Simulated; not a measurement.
**YCl3: Field gradients at the nuclei**

The cell is a structure deposited in the COD whose atoms were relaxed with r2SCAN, the cell held.

Space group C2/m (No. 12); a = 6.9200, b = 11.9400, c = 6.4400 Å, β = 111.00°.

```
site  Wyckoff  site symmetry       x       y       z
   Y       4g              2  0.5000  0.6664  0.0000
 Cl3       4i              m  0.2148  0.0000  0.2477
 Cl5       8j              1  0.2382  0.1810  0.7582
```

One atom of each set is listed; the run and its k-mesh use a cell of 8 atoms with edges of 6.90, 6.90, 6.44 Å.

Method: Kohn–Sham DFT, r2SCAN, plane waves and PAW, scalar-relativistic, 500 eV cutoff, Γ-centred 6×6×6 k-points, Fermi–Dirac smearing 0.01 eV.

Conventions: |V_zz| ≥ |V_yy| ≥ |V_xx|, η = (V_xx − V_yy)/V_zz, C_Q = eQV_zz/h.

³⁵Cl: I = 3/2, Q = -81.12 mb. Quadrupole moments are those of Pyykkö's year-2017 table.

| site | atoms | first shell | V_zz (10²¹ V/m²) | η | C_Q (MHz) |
| --- | --- | --- | --- | --- | --- |
| Y | 2 | 6 Cl at 2.65 Å | 1.65 | 0.16 | – |
| Cl3 | 2 | 2 Y at 2.65 Å, angle 97° | -3.95 | 0.59 | 7.75 |
| Cl5 | 4 | 2 Y at 2.65 Å, angle 98° | -3.90 | 0.61 | 7.64 |

At Cl3 and Cl5 V_zz stands upright on the plane of its two bonds (within 3°) in each case.

Y has no stable isotope with a ground-state quadrupole moment in the table, so no C_Q is given.

Without spin–orbit coupling (the program notes it for Y) the gradients can shift by some per cent, and by up to a factor of two, as the program warns.

Cost: the run behind this (8 atoms in its input) took 5.4 min of wall time on one thread of Arm Neoverse V2, with a peak memory of 1.7 GiB. The command was `dft run input.yaml --threads 1 --pin off --max-ram 3072MiB --backend cpu --events-out ev --progress --plain --runs-dir out`. The host was shared, so the time is rough. The program was a development build.
